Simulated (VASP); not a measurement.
A run of VASP 6.6.1 is set up as follows.

The input INCAR:

```
SYSTEM = HfS2
PREC = Accurate ; ENCUT = 520
EDIFF = 1E-7 ; ISMEAR = 0
SIGMA = 0.02 ; LREAL = .FALSE.
LASPH = .TRUE. ; NELM = 100
ALGO = Normal ; ISIF = 2
LWAVE = .FALSE. ; LCHARG = .FALSE.
GGA = PE ; LOPTICS = .TRUE.
NBANDS = 43 ; NEDOS = 2000
CSHIFT = 0.1
```

Contents of KPOINTS:

```
regular mesh
0
G
  8 8 5
  0 0 0
```

POSCAR

```
HfS2
1.0
    3.6396641800      0.0000000000      0.0000000000
   -1.8198320900      3.1520416411      0.0000000000
    0.0000000000      0.0000000000      6.0555624700
Hf S
1 2
Direct
    0.0000000000      0.0000000000      0.0000000000
    0.3333333333      0.6666666667      0.2360479500
    0.6666666667      0.3333333333      0.7639520500
```

Potentials or basis: VASP PAW PBE potentials, release 64 (Hf_pv, S).

The run is started by

```sh
$ cat potpaw_PBE.64/Hf_pv/POTCAR potpaw_PBE.64/S/POTCAR > POTCAR
$ mpirun -np 1 vasp_std > vasp.out
```

Task: What does it give for the band gap on the k mesh?

Result: 1.22 eV, indirect (least direct gap 1.93 eV).

Task: Estimate the pressure.

Result: 1.3 GPa.

Task: Predict the largest force.

Result: 0.149 eV/Å.

Dielectric function (mean over the directions given):
| energy (eV) | real part | imaginary part |
| --- | --- | --- |
| 0.29 | 9.64 | 0.05 |
| 0.72 | 10.01 | 0.13 |
| 1.23 | 11.07 | 0.32 |
| 1.73 | 14.03 | 1.19 |
| 2.24 | 16.21 | 8.76 |
| 2.75 | -2.32 | 12.45 |
| 3.25 | 3.32 | 2.71 |
| 3.76 | 4.31 | 5.53 |
| 4.26 | 4.72 | 3.59 |
| 4.77 | 5.79 | 3.74 |
| 5.27 | 6.74 | 5.60 |
| 5.78 | 4.20 | 8.90 |
| 6.29 | 2.23 | 8.91 |
| 6.79 | 1.14 | 8.09 |
| 7.30 | -0.59 | 7.12 |
| 7.80 | -0.32 | 4.69 |
| 8.31 | -0.30 | 4.96 |
| 8.81 | -1.14 | 5.35 |
| 9.32 | -1.68 | 4.05 |
| 9.83 | -1.73 | 4.20 |
| 10.33 | -1.94 | 2.47 |
| 10.84 | -1.10 | 2.70 |
| 11.34 | -0.90 | 2.03 |
| 11.85 | -0.43 | 1.76 |
| 12.35 | -0.20 | 2.18 |
| 12.86 | -0.33 | 2.31 |
| 13.37 | -0.49 | 2.11 |
| 13.87 | -0.92 | 1.85 |
| 14.38 | -0.89 | 1.44 |
| 14.88 | -0.91 | 1.33 |
| 15.39 | -0.86 | 1.12 |
| 15.90 | -0.70 | 0.70 |
| 16.40 | -0.61 | 0.69 |
| 16.91 | -0.48 | 0.63 |
| 17.41 | -0.41 | 0.45 |
| 17.92 | -0.24 | 0.34 |
| 18.42 | -0.13 | 0.29 |
| 18.93 | -0.05 | 0.25 |
| 19.44 | 0.03 | 0.26 |
| 19.94 | 0.07 | 0.20 |

Caveat: spectra need much finer meshes, so this one isn't converged; independent-particle spectra lack excitons; spin-orbit coupling is left out, which moves the levels of the heavy elements; an odd mesh through Γ misses points on the zone boundary, where band edges often lie; this functional lacks dispersion, which binds the layers, so the pressure and a relaxed spacing across them are unreliable.

The gap isn't set beside the measured one, since this odd mesh misses points on the zone boundary.

Run time: the VASP run behind this (3 atoms in its input) took 51 s (wall time) on one MPI rank of Intel Xeon 6975P-C (Granite Rapids). The host was shared, so the time is rough.
